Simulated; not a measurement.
Input of a run:

Contents of input.yaml:

```yaml
crystal:
  lattice:
    - [-2.5495, 2.5495, 2.12]
    - [2.5495, -2.5495, 2.12]
    - [2.5495, 2.5495, -2.12]
  atoms:
    - { symbol: Fe, position: [0.667, 0.833, 0.5], spin: 3.0 }
    - { symbol: Fe, position: [0.833, 0.333, 0.166], spin: 3.0 }
    - { symbol: Fe, position: [0.333, 0.167, 0.5], spin: 3.0 }
    - { symbol: Fe, position: [0.167, 0.667, 0.834], spin: 3.0 }
    - { symbol: B, position: [0.25, 0.25, 0.0] }
    - { symbol: B, position: [0.75, 0.75, 0.0] }
hamiltonian:
  xc: pbesol
  pseudopotentials: { kind: paw }
magnetization:
  spin_polarized: true
kpoints:
  mp_grid: { grid: [8, 8, 8] }
scf:
  occupations: { method: fermi_dirac, width: 0.05 }
output:
  forces: true
  stress: true
  eigenvalues: true
relax:
  f_tol: 0.01
  max_steps: 40
  cell: { stress_tol: 0.05, p_target: 10.0 }
```

Potentials or basis: built-in PAW.

Launch:

```bash
$ dft run input.yaml --threads 2 --pin off --max-ram 5632MiB --backend cpu --events-out ev --progress --plain --runs-dir out
```

Question: Estimate the net moment.

Answer: 5.79 μB per cell.

Question: What does it give for the relaxed cell?

Answer: a = 4.041 Å, b = 4.041 Å, c = 4.041 Å, α = 104.83°, β = 104.83°, γ = 119.22°.

Step by step:
| step | energy change (eV) | largest force (eV/Å) | volume (Å³) |
| --- | --- | --- | --- |
| 1 | 0.0000 | 0.0168 | 55.12 |
| 2 | -0.1632 | 0.0380 | 52.08 |
| 3 | -0.0911 | 0.0209 | 49.39 |
| 4 | -0.1101 | 0.0262 | 49.68 |
| 5 | -0.1110 | 0.0056 | 49.68 |
| 6 | -0.1071 | 0.0057 | 49.68 |
| 7 | -0.1067 | 0.0015 | 49.67 |
| 8 | -0.1066 | 0.0015 | 49.67 |

Caveat: the plane-wave basis is chosen anew once the cell has moved, so the energies of steps on either side of that aren't comparable; the PAW data sets come from PBE, with cores solved anew for the run's functional, which leaves a small shift of forces and pressure.

Timing: the PBEsol cell relaxation behind this (6 atoms in its input) needed 92 s of wall time on 2 threads of Arm Neoverse V1, with a peak memory of 0.53 GiB. The host was shared, so the time is rough. The program was a development build.
